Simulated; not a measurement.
Input and command of a calculation (plane waves; scalar-relativistic PAW potentials unless the input names others):

```yaml
crystal:
  lattice:
    - [5.8796857651, 0.0, -0.0232890633]
    - [0.0, 4.000775883, 0.0]
    - [-3.1747487185, 0.0, 7.4122367246]
  atoms:
    - { symbol: K, position: [0.7161433947, 0.2441933839, 0.4357601393] }
    - { symbol: K, position: [0.7161433947, 0.2558066161, 0.9357601393] }
    - { symbol: K, position: [0.2838566053, 0.7558066161, 0.5642398607] }
    - { symbol: K, position: [0.2838566053, 0.7441933839, 0.0642398607] }
    - { symbol: H, position: [0.0749999939, 0.3720912645, 0.2670321968] }
    - { symbol: H, position: [0.0749999939, 0.1279087355, 0.7670321968] }
    - { symbol: H, position: [0.9250000061, 0.6279087355, 0.7329678032] }
    - { symbol: H, position: [0.9250000061, 0.8720912645, 0.2329678032] }
    - { symbol: O, position: [0.2140587005, 0.2216463628, 0.2837440767] }
    - { symbol: O, position: [0.2140587005, 0.2783536372, 0.7837440767] }
    - { symbol: O, position: [0.7859412995, 0.7783536372, 0.7162559233] }
    - { symbol: O, position: [0.7859412995, 0.7216463628, 0.2162559233] }
basis:
  ecutwfc: 420
kpoints:
  mp_grid: { grid: [6, 6, 4] }
hamiltonian:
  xc: pbe
scf:
  occupations: { method: gaussian, width: 0.02 }
  max_iter: 80
output:
  forces: true
  eigenvalues: true
  stress: true
magnetization:
  spin_polarized: [1, 2]
```

```bash
dft run input.yaml --threads 1 --pin off --max-ram 2560MiB --backend cpu --events-out ev --progress --plain --runs-dir out
```

Task: What is wrong with this input?

Result: The program refuses it, because of a value of the wrong type (magnetization.spin_polarized: not typed → [1, 2]). Without that key it is accepted.

Abridged log:
```
Error: YAML parse error: error: line 33 column 19: expected string scalar
  --> <input>:33:19
   |
31 |   stress: true
32 | magnetization:
33 |   spin_polarized: [1, 2]
   |                   ^ expected string scalar
```